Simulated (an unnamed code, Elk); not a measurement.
Core levels of SnP

```
Sn P
1.0
    -1.92034    1.92034    3.03504
     1.92034   -1.92034    3.03504
     1.92034    1.92034   -3.03504
Sn P
1 1
Direct
  0.00061 0.00061 0.00000
  0.57139 0.57139 0.00000
```

Atom numbers follow the list: Sn1, P2.

The conventional cell has a = 3.841 Å, b = 3.841 Å, c = 6.070 Å, α = 90.00°, β = 90.00°, γ = 90.00°. Sn (atom 1) has 5 P at 2.61 to 2.75 Å as nearest neighbours. P (atom 2) has 5 Sn at 2.61 to 2.75 Å as nearest neighbours.

Structure from Materials Project entry mp-7526 (possibly hypothetical), not relaxed further.

Method: Elk 11.2.3 with local patches, DFT, PBE, all-electron APW+lo, Dirac cores, scalar-relativistic bands.

Numerical set-up: a Γ-centred 11×11×11 k mesh, Fermi–Dirac smearing of 0.0544 eV, R·Kmax = 8 on the mean sphere radius, lmax = 10, no spin polarisation; Elk's stock basis has no local orbital for empty d or f shells, so empty levels can lie too high; the unnamed code's LAPW agrees with Elk's plain run of this crystal in finding no gap (where the two part, Elk's levels and gaps are left out).

Levels are Kohn–Sham eigenvalues in eV below the Fermi level. Cores are solved by the Dirac equation on point nuclei, without Breit or QED terms; the bands are scalar-relativistic. These are initial-state values: measured binding energies are usually larger (except deep s levels of the heaviest atoms), while splittings and shifts carry over better.

Sn1 (sphere radius 2.45 bohr, 47.74 e inside): 1s 28991.6, 2s 4372.0, 2p1/2 4083.4, 2p3/2 3852.8, 3s 840.32, 3p1/2 723.14, 3p3/2 681.02, 3d3/2 473.98, 3d5/2 465.28, 4s 129.57

List the core levels of P2.

1s 2078.5, 2s 168.55, 2p1/2 119.65, 2p3/2 118.73.

What are the spin–orbit splittings of the core shells of Sn1?

2p 230.6 eV, 3p 42.1 eV, 3d 8.7 eV.

Shifts from these values (positive: deeper below the Fermi level) under changes of the run:

```json
{"change": "functional AM05", "Sn1 1s (eV)": "-31.83", "Sn1 4s (eV)": "-0.33", "P2 1s (eV)": "-7.31", "P2 2p3/2 (eV)": "-0.13"}
{"change": "functional revPBE", "Sn1 1s (eV)": "+1.18", "Sn1 4s (eV)": "+0.09", "P2 1s (eV)": "+0.47", "P2 2p3/2 (eV)": "+0.02"}
```

Wall times with 2 atoms in the input: unnamed code, 64 s, on one thread of Intel Xeon 6975P-C (Granite Rapids), where recorded. Time covers all that its run computed. The unnamed code was a development build.
